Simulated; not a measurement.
# What moves the field gradients of Cs₃HSe₂O₈?

Cell of run 1: a computed structure from the Materials Project (it need not be an observed phase).

```yaml
crystal:
  lattice:
    - [5.56704, -3.26388, 0.00000]
    - [5.56704, 3.26388, 0.00000]
    - [-3.24416, 0.00000, 8.04193]
  atoms:
    - { symbol: Cs, position: [0.99921, 0.99921, 0.99550] }
    - { symbol: Cs, position: [0.80261, 0.80261, 0.39237] }
    - { symbol: Cs, position: [0.19826, 0.19826, 0.61137] }
    - { symbol: H, position: [0.48051, 0.48051, 0.00250] }
    - { symbol: Se, position: [0.57269, 0.57269, 0.76833] }
    - { symbol: Se, position: [0.42895, 0.42895, 0.23803] }
    - { symbol: O, position: [0.60292, 0.60292, 0.97737] }
    - { symbol: O, position: [0.39003, 0.39003, 0.02044] }
    - { symbol: O, position: [0.30243, 0.72672, 0.30724] }
    - { symbol: O, position: [0.72672, 0.30243, 0.30724] }
    - { symbol: O, position: [0.69743, 0.27458, 0.68935] }
    - { symbol: O, position: [0.27458, 0.69743, 0.68935] }
    - { symbol: O, position: [0.71180, 0.71180, 0.73808] }
    - { symbol: O, position: [0.28687, 0.28687, 0.25782] }
```

Atoms are numbered from 1 in the order listed; like atoms form one site, named after its first atom.

All runs are DFT with the program (plane waves and PAW, scalar-relativistic unless spin–orbit coupling is named, Γ-centred meshes, Fermi–Dirac smearing where given) in this cell.

Run 1: PBE, gradients read without the response of the cores, atoms as given; 420 eV, 4×4×3 k-points, smearing 0.02 eV.
Run 2: r2SCAN, gradients read without the response of the cores, atoms as given; 500 eV, 4×4×3 k-points, smearing 0.02 eV.
Run 3: PBE with spin–orbit coupling, gradients read without the response of the cores, atoms as given; 420 eV, 4×4×3 k-points, smearing 0.02 eV.

| run | Cs1 V_zz (η) | Se6 V_zz (η) | O9 V_zz (η) | O11 V_zz (η) | O14 V_zz (η) |
| --- | --- | --- | --- | --- | --- |
| 1 | 4.88 (0.87) | 7.55 (0.08) | 18.40 (0.01) | 17.97 (0.05) | 18.74 (0.04) |
| 2 | 5.23 (0.98) | 8.54 (0.09) | 19.13 (0.01) | 18.69 (0.04) | 19.44 (0.05) |
| 3 | ? | ? | ? | ? | ? |

V_zz in 10²¹ V/m²; 5 of the 12 sets of like atoms are followed.

(1) Estimate the row of run 3.

## Answers

(1) Cs1: 4.89 (0.87); Se6: 7.53 (0.08); O9: 18.41 (0.01); O11: 17.98 (0.05); O14: 18.75 (0.04). It lies nearest to run 1, from whose tensors on these sites it differs by 0.01 at most (largest principal value of the difference). Taken one at a time, the functional (r2SCAN with its higher cutoff) moves the tensors on these sites by up to 1.00 (largest principal value of the change, on Se6), spin–orbit coupling by 0.01.

In runs 1, 2, 3 the atoms aren't at the calculated equilibrium (largest force 0.33, 1.1, 0.33 eV/Å).

Run times: 3 timed runs behind this (inputs of 14 atoms) took 43 s to 7.2 min of wall time each, on one thread of Intel Xeon Platinum 8259CL (Skylake/Cascade Lake). Launch command: `dft run input.yaml --threads 1 --pin off --max-ram 3072MiB --backend cpu --events-out ev --progress --plain --runs-dir out`. The hosts were shared with other jobs. The program was a development build.
